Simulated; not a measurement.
The system is TmGa3.

```
Tm Ga
1.0
     4.18800    0.00000    0.00000
     0.00000    4.18800    0.00000
     0.00000    0.00000    4.18800
Tm Ga
1 3
Cartesian
  0.0000 0.0000 0.0000
  2.0940 2.0940 0.0000
  2.0940 0.0000 2.0940
  0.0000 2.0940 2.0940
```

Alike in all runs: program unnamed; functional PBE; potentials or basis built-in PAW; cutoff 420 eV (not typed: the program's choice for these potentials); k mesh 7 × 7 × 7; occupations fermi-dirac, width 0.05 eV.

The same cell was started in several ways:

| start | free energy over the lowest (meV/atom) | net moment (μB) | site or absolute moments (μB) | gap |
| --- | --- | --- | --- | --- |
| collinear spin, random start of up to 1.13 μB | 0.0 | -1.22 | Tm -1.31; Ga +0.02 | none (metal or under the smearing width) |
| no spin polarisation | 54.0 | - | - | none (metal or under the smearing width) |
| collinear spin, ferromagnetic start of up to 2 μB | 0.0 | 1.21 | Tm +1.31; Ga -0.02 | none (metal or under the smearing width) |

Allowing spin polarisation gains 54 meV/atom. A still lower state may exist.

Caveats: without U or exact exchange the f levels are misplaced, which can close gaps and shift moments and volumes; the magnetic or orbital state may not be the lowest (some runs); spin-orbit coupling is left out, which moves the levels of the heavy elements (some runs).

Timing: 3 timed runs behind this (PBE single point; inputs of 4 atoms) took 2.4 s to 3 min of wall time each, on 2 threads of Arm Neoverse V1. Launch command: `dft run input.yaml --threads 2 --pin off --max-ram 5632MiB --backend cpu --events-out ev --progress --plain --runs-dir out`. The hosts were shared with other jobs. The program was a development build.
